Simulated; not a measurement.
# Ti2Sn (P6_3/mmc): convergence with wavefunction cutoff

Aim: find how far wavefunction cutoff must go before the results for Ti2Sn settle, at PBEsol. This setting moves, with any that are tied to it; all else stays.

Everything below comes from runs of the program. Logs are shortened: lines on timing, memory, paths and dates and some standing lists are left out, and cuts for length are marked.

### Step 1. Starting point

Symmetry: P6_3/mmc, No. 194, hexagonal system. Conventional cell: a = 4.653 Å, b = 4.653 Å, c = 5.700 Å, α = 90.00°, β = 90.00°, γ = 120.00°. Around Sn (site symmetry -6m2) lie 11 Ti at 2.69 to 3.04 Å. Ti (site symmetry -3m) is surrounded by 8 Ti at 2.85 to 3.04 Å and 6 Sn at 3.04 Å. Ti (site symmetry -6m2) is surrounded by 5 Sn at 2.69 to 2.85 Å and 6 Ti at 3.04 Å.

### Step 2. With wavefunction cutoff 200 eV

The input, input.yaml:

```yaml
crystal:
  lattice:
    - [4.653, 0.0, 0.0]
    - [-2.3265, 4.0296162038, 0.0]
    - [0.0, 0.0, 5.7]
  atoms:
    - { symbol: Sn, position: [0.6666666667, 0.3333333333, 0.75] }
    - { symbol: Sn, position: [0.3333333333, 0.6666666667, 0.25] }
    - { symbol: Ti, position: [0.0, 0.0, 0.5] }
    - { symbol: Ti, position: [0.0, 0.0, 0.0] }
    - { symbol: Ti, position: [0.6666666667, 0.3333333333, 0.25] }
    - { symbol: Ti, position: [0.3333333333, 0.6666666667, 0.75] }
hamiltonian:
  xc: pbesol
  pseudopotentials: { kind: paw }
kpoints:
  mp_grid: { grid: [6, 6, 4] }
scf:
  occupations: { method: fermi_dirac, width: 0.1 }
output:
  forces: true
  stress: true
  eigenvalues: true
basis:
  ecutwfc: "200 eV"
```

Potentials or basis: built-in PAW.

Launch:

```bash
$ dft run input.yaml --threads 2 --pin off --max-ram 5632MiB --backend cpu --events-out ev --progress --plain --runs-dir out
```

The program printed:

```text
Warning: basis.ecutwfc = 200 eV is below the records' recommended 420 eV, and the density's cutoff is lower with it unless basis.ecutrho_ratio is high enough to keep the records' density cutoff: compare with a run at a higher cutoff
Warning: RAYON_NUM_THREADS=2 ignored (pool sized by the plan → 2); use --threads N
Engine: dft, aarch64-unknown-linux-gnu
Pseudopotentials: kind: paw
Pseudopotential: Sn, paw, valence charge 14, recommended cutoff 420 eV (normal), Sn.paw
Pseudopotential: Ti, paw, valence charge 12, recommended cutoff 420 eV (normal), Ti.paw
Functional definition: PBEsol
  exchange = pbesol_x
  correlation = pbesol_c
Crystal: 6 atoms, lattice volume = 106.874 Å³
Basis set: ecut = 200 eV, 733 PW (Γ), exchange–correlation on 48×48×54 points (8 copies of the dense FFT grid, shifted against one another)
Bands: 46, of which v1, the nominal top of the filled ones, is band 38 counted from 1 (37 counted from 0)
Symmetry: 24 space group operations
Space group: P63/mmc (ITA 194), of the structure as read, at distance tolerance 4.7e-5 Å
k-points: 21 of 144
Non-local potential: Sn, projectors of the file, l = 0: 2, l = 1: 2, l = 2: 2, l = 3: 2
Non-local potential: Ti, projectors of the file, l = 0: 3, l = 1: 2, l = 2: 3, l = 3: 1
PAW form: soft (Blöchl's): semilocal exchange-correlation on the pseudo side does not see the compensation charge
PAW frozen core: Sn, regenerated for the run's functional, and the local potential with it (the file was generated under x = pbe(κ = 0.804, μ = 0.2195149727645171), c = pbe(β = 0.06672455060314922))
PAW frozen core: Ti, regenerated for the run's functional, and the local potential with it (the file was generated under x = pbe(κ = 0.804, μ = 0.2195149727645171), c = pbe(β = 0.06672455060314922))
PAW one-centre angular grid: Sn, 590 points (default); XC on 64 Gauss nodes
PAW one-centre angular grid: Ti, 590 points (default); XC on 64 Gauss nodes
Initial density: superposition of atomic densities (neutral atoms: chi_scale 0, normalization atom), corrected by the library's trained network
Initial wavefunctions: pseudopotential atomic-orbital guess
Functional: x = pbesol(κ = 0.804, μ = 0.12345679012345678), c = pbesol(β = 0.046)
SCF iter   1: F=—  HF=-21768.732391 eV  |F-HF|=—  |Δ(HF+E_count)|=         —  Δρ=8.51e-2  dr2=4.33e0  ethr=1.77e-3  ⟨swp⟩=5.9  Hψ=3756  notcnv=0
preconditioner: auto → Kerker (q_TF=auto, 2.578 Å⁻¹)  [metal: Δε(μ)=0.031 eV  Ē_g=12.832 eV  σ=0.100 eV  W_gap=0.08  n_scr=22 (ndim 8)  ℏωp=23.8 eV  f_vac=0.000  D(μ)=4.23/eV (n_scr^D=22)]
SCF iter   2: F=—  HF=-21766.062265 eV  |F-HF|=—  |Δ(HF+E_count)|=    2.67e0  Δρ=3.06e-2  dr2=3.89e-1  ethr=1.77e-3  ⟨swp⟩=3.0  Hψ=2177  notcnv=0
SCF iter   3: F=—  HF=-21765.847462 eV  |F-HF|=—  |Δ(HF+E_count)|=   2.15e-1  Δρ=7.36e-3  dr2=5.97e-2  ethr=5.11e-4  ⟨swp⟩=2.8  Hψ=1960  notcnv=0
SCF iter   4: F=—  HF=-21765.843361 eV  |F-HF|=—  |Δ(HF+E_count)|=   4.10e-3  Δρ=1.84e-3  dr2=2.59e-3  ethr=7.85e-5  ⟨swp⟩=2.0  Hψ=1310  notcnv=0
SCF iter   5: F=—  HF=-21765.842835 eV  |F-HF|=—  |Δ(HF+E_count)|=   5.26e-4  Δρ=3.17e-4  dr2=5.04e-5  ethr=3.40e-6  ⟨swp⟩=2.0  Hψ=1797  notcnv=0
SCF iter   6: F=—  HF=-21765.842828 eV  |F-HF|=—  |Δ(HF+E_count)|=   7.52e-6  Δρ=9.12e-5  dr2=8.83e-6  ethr=6.63e-8  ⟨swp⟩=2.2  Hψ=1439  notcnv=0
SCF iter   7: F=—  HF=-21765.842825 eV  |F-HF|=—  |Δ(HF+E_count)|=   2.54e-6  Δρ=1.16e-5  dr2=1.36e-7  ethr=1.16e-8  ⟨swp⟩=2.0  Hψ=1165  notcnv=0
SCF iter   8: F=-21765.842825 eV  HF=-21765.842825 eV  |F-HF|=1.26e-8  |Δ(HF+E_count)|=   2.87e-8  Δρ=3.13e-6  dr2=1.54e-8  ethr=1.32e-10  ⟨swp⟩=5.4  Hψ=3224  notcnv=0
the search or the solves at the SCF's close seem to have found levels that the self-consistency loop had missed (the run counts 1). By its estimate they hold 8.82e-10 electrons. The energies and the density leave them out; if the run goes on with those levels, later outputs use occupations computed again with them
SCF 1 converged in 8 iterations: F = -21765.842825 eV  dr2 = 1.54e-8
SCF converged after 8 iterations
Free energy (F): -21765.842825 eV
Harris-Foulkes:  -21765.842825 eV  (|F-HF|=1.26e-8)
Internal energy: -21765.686865 eV  (E = F + TS)
E sigma→0 (E₀):  -21765.764845 eV
Entropy (-TS):   -0.155960 eV (-25.993 meV/atom)
Fermi energy:    14.592438 eV
--- Per-component energies (eV) ---
  E_band       = -687.108785
  E_kinetic    = 1553.330429
  E_local      = -4370.436075  (includes V_loc(G=0)·N_el)
  E_nonlocal   = -50.987414
  E_hartree    = 2156.268728
  E_xc         = -1164.932185
  E_vxc        = -705.105899  (∫ρ·V_xc dr)
  E_paw        = -12217.695961  (= ΣΔE_a)
  E_vpaw       = -1426.459697  (= ΣTr[D̂ρ^β])
  E_aug_tail   = 0.009504  (compensation charges beyond the density's cutoff)
  E_ewald      = -7672.371109
  E_core_change = 1.127217  (= ΣΔE_core)
  E_smearing   = -0.155960  (= −TS)
  E_closure    = -0.000000  (closes the sum)
  Σ components = -21765.842825   (vs F -21765.842825, Δ=0.00e0)
--- Forces (eV/Å), atoms counted from 1 ---
  atom   1  Sn     0.00000000     0.00000000     0.00000000
  atom   2  Sn     0.00000000    -0.00000000     0.00000000
  atom   3  Ti     0.00000000    -0.00000000     0.00000000
  atom   4  Ti     0.00000000    -0.00000000    -0.00000000
  atom   5  Ti     0.00000000     0.00000000     0.00000000
  atom   6  Ti     0.00000000    -0.00000000     0.00000000
  max |Σ_I F_I| component: 3.70e-17 eV/Å
--- Stress (GPa, compression-positive) ---
        3.372924       0.000000       0.000000
        0.000000       3.372924       0.000000
        0.000000       0.000000       2.665570
  P = ⅓ Tr σ = 3.1371 GPa (31.371 kbar)
--- Band table (eV; the first three rows and the last of 21) ---
  k-point 0: bands = ["-43.7837", "-43.7679", "-43.6816", "-43.6497", "-19.7703", "-19.6465", "-19.6400", "-19.6230", "-19.6230", "-19.5678", "-19.5678", "-19.5140", "-19.5140", "-19.4611", "-19.4611", "-19.1413", "-7.6477", "-7.6477", "-7.6403", "-7.5785", "-7.5785", "-7.5768", "-7.5023", "-7.5023", "-7.4999", "-7.4999", "4.3705", "7.2218", "10.2433", "11.3285", "11.3285", "12.6429", "12.6429", "13.0360", "13.1898", "13.1898", "13.4856", "13.4856", "15.3827", "15.3827", "15.7213", "15.9554", "16.3799", "16.3799", "16.4609", "16.4609"]
  k-point 1: bands = ["-43.7812", "-43.7675", "-43.6750", "-43.6522", "-19.6571", "-19.5947", "-19.5692", "-19.5692", "-19.5074", "-19.5074", "-19.4732", "-19.3489", "-19.3489", "-19.3054", "-19.3054", "-19.1304", "-7.5380", "-7.5380", "-7.5274", "-7.5155", "-7.4883", "-7.4883", "-7.4194", "-7.4194", "-7.3130", "-7.3130", "4.6733", "6.6108", "10.8735", "11.5178", "11.5178", "12.3269", "12.3269", "13.2743", "13.5592", "13.5592", "13.5954", "13.5954", "14.7825", "15.8701", "15.8701", "16.0656", "16.5062", "16.5062", "16.5444", "16.5444"]
  k-point 2: bands = ["-43.7703", "-43.7703", "-43.6620", "-43.6620", "-19.4293", "-19.4293", "-19.3712", "-19.3712", "-19.3712", "-19.3712", "-19.2737", "-19.2737", "-19.2737", "-19.2737", "-19.1033", "-19.1033", "-7.3999", "-7.3999", "-7.3999", "-7.3999", "-7.3426", "-7.3426", "-7.1644", "-7.1644", "-7.1644", "-7.1644", "5.5360", "5.5360", "11.8464", "11.8464", "11.8464", "11.8464", "12.1776", "12.1776", "13.8828", "13.8828", "13.8828", "13.8828", "15.4053", "15.4053", "16.5519", "16.5519", "16.5519", "16.5519", "17.0891", "17.0891"]
  k-point 20: bands = ["-43.7659", "-43.7659", "-43.6704", "-43.6704", "-19.6514", "-19.6514", "-19.4594", "-19.4594", "-19.4337", "-19.4337", "-19.3902", "-19.3902", "-19.3538", "-19.3538", "-19.3464", "-19.3464", "-7.5289", "-7.5289", "-7.4886", "-7.4886", "-7.4445", "-7.4445", "-7.4407", "-7.4407", "-7.3580", "-7.3580", "6.7021", "6.7021", "10.0622", "10.0622", "10.9962", "10.9962", "12.7240", "12.7240", "14.1822", "14.1822", "14.1854", "14.1854", "14.5590", "14.5590", "15.3616", "15.3616", "16.0508", "16.0508", "16.2632", "16.2632"]
```

Wall time 1.4 s (2 threads of Arm Neoverse V2, shared host); peak memory 0.35 GiB.

Results:

| Quantity | Value |
| --- | --- |
| Free energy | -21765.8428 eV |
| Pressure | 3.1 GPa |
| Band gap on the k mesh | none (metal or under the smearing width) |

### Step 3. With wavefunction cutoff 250 eV

Edit input.yaml of step 2 so:

```diff
@@ -24,2 +24,2 @@
 basis:
-  ecutwfc: "200 eV"
+  ecutwfc: "250 eV"
```

Potentials or basis: built-in PAW.

Launch:

```bash
$ dft run input.yaml --threads 2 --pin off --max-ram 5632MiB --backend cpu --events-out ev --progress --plain --runs-dir out
```

It took 1.7 s on 2 threads of Arm Neoverse V2, shared host; peak memory 0.35 GiB.

What came out:

```
Free energy : -21792.2630 eV
Pressure    : -1.5 GPa
```

### Step 4. With wavefunction cutoff 300 eV

Edit input.yaml of step 3 so:

```diff
@@ -24,2 +24,2 @@
 basis:
-  ecutwfc: "250 eV"
+  ecutwfc: "300 eV"
```

Launch:

```bash
$ dft run input.yaml --threads 2 --pin off --max-ram 5632MiB --backend cpu --events-out ev --progress --plain --runs-dir out
```

It took 1.7 s on 2 threads of Arm Neoverse V2, shared host; peak memory 0.38 GiB.

What came out:

```
Free energy : -21796.9030 eV
Pressure    : 0.1 GPa
```

### Step 5. With wavefunction cutoff 350 eV

Edit input.yaml of step 4 so:

```diff
@@ -24,2 +24,2 @@
 basis:
-  ecutwfc: "300 eV"
+  ecutwfc: "350 eV"
```

Launch:

```bash
$ dft run input.yaml --threads 2 --pin off --max-ram 5632MiB --backend cpu --events-out ev --progress --plain --runs-dir out
```

Wall time 2 s (2 threads of Arm Neoverse V2, shared host); peak memory 0.39 GiB.

What came out:

| Item | Value |
| --- | --- |
| Free energy | -21797.4857 eV |
| Pressure | -0.3 GPa |

### Step 6. With wavefunction cutoff 400 eV

Edit input.yaml of step 5 so:

```diff
@@ -24,2 +24,2 @@
 basis:
-  ecutwfc: "350 eV"
+  ecutwfc: "400 eV"
```

Potentials or basis: built-in PAW.

Launch:

```bash
$ dft run input.yaml --threads 2 --pin off --max-ram 5632MiB --backend cpu --events-out ev --progress --plain --runs-dir out
```

Wall time 2.5 s (2 threads of Arm Neoverse V2, shared host); peak memory 0.41 GiB.

It converged, with:

```yaml
Free_energy: -21797.5276 eV
Pressure: -0.3 GPa
```

### Step 7. With wavefunction cutoff 450 eV

Edit input.yaml of step 6 so:

```diff
@@ -24,2 +24,2 @@
 basis:
-  ecutwfc: "400 eV"
+  ecutwfc: "450 eV"
```

Launch:

```bash
$ dft run input.yaml --threads 2 --pin off --max-ram 5632MiB --backend cpu --events-out ev --progress --plain --runs-dir out
```

It took 2.9 s on 2 threads of Arm Neoverse V2, shared host; peak memory 0.44 GiB.

Results (log left out):

- Free energy: -21797.5320 eV
- Pressure: -0.3 GPa

### Step 8. With wavefunction cutoff 500 eV

Edit input.yaml of step 7 so:

```diff
@@ -24,2 +24,2 @@
 basis:
-  ecutwfc: "450 eV"
+  ecutwfc: "500 eV"
```

Launch:

```bash
$ dft run input.yaml --threads 2 --pin off --max-ram 5632MiB --backend cpu --events-out ev --progress --plain --runs-dir out
```

Wall time 3.3 s (2 threads of Arm Neoverse V2, shared host); peak memory 0.46 GiB.

Results (log left out):

```yaml
Free_energy: -21797.5344 eV
Pressure: -0.3 GPa
```

### Step 9. With wavefunction cutoff 600 eV

Edit input.yaml of step 8 so:

```diff
@@ -24,2 +24,2 @@
 basis:
-  ecutwfc: "500 eV"
+  ecutwfc: "600 eV"
```

Potentials or basis: built-in PAW.

Launch:

```bash
$ dft run input.yaml --threads 2 --pin off --max-ram 5632MiB --backend cpu --events-out ev --progress --plain --runs-dir out
```

Wall time 3.9 s (2 threads of Arm Neoverse V2, shared host); peak memory 0.51 GiB.

Results (log left out):

```yaml
Free_energy: -21797.5361 eV
Pressure: -0.3 GPa
```

### Step 10. With wavefunction cutoff 800 eV

Edit input.yaml of step 9 so:

```diff
@@ -24,2 +24,2 @@
 basis:
-  ecutwfc: "600 eV"
+  ecutwfc: "800 eV"
```

Launch:

```bash
$ dft run input.yaml --threads 2 --pin off --max-ram 5632MiB --backend cpu --events-out ev --progress --plain --runs-dir out
```

Wall time 5.8 s (2 threads of Arm Neoverse V2, shared host); peak memory 0.63 GiB.

The run converged. Its results:

```
Free energy : -21797.5379 eV
Pressure    : -0.3 GPa
```

### Step 11. Summary

```csv
wavefunction cutoff,"energy less the tightest run, at zero smearing (meV/atom)",pressure (GPa),SCF cycles,CPU time (s),peak memory (GiB)
200 eV,5281.83,3.14,8,2.7,0.35
250 eV,879.09,-1.53,7,3.3,0.35
300 eV,105.92,0.10,7,3.3,0.38
350 eV,8.70,-0.31,6,3.9,0.39
400 eV,1.71,-0.32,6,4.9,0.41
450 eV,0.99,-0.33,6,5.6,0.44
500 eV,0.58,-0.34,6,6.4,0.46
600 eV,0.29,-0.34,6,7.6,0.51
800 eV,0.00,-0.34,6,11,0.63
```

Against the tightest run, the energy stays within 1 meV/atom from 450 eV on; the pressure stays within 0.1 GPa from 350 eV on. The tightest run that finished is the yardstick and may itself not be fully converged.

Caveats: the PAW data sets come from PBE, with cores solved anew for the run's functional, which leaves a small shift of forces and pressure.
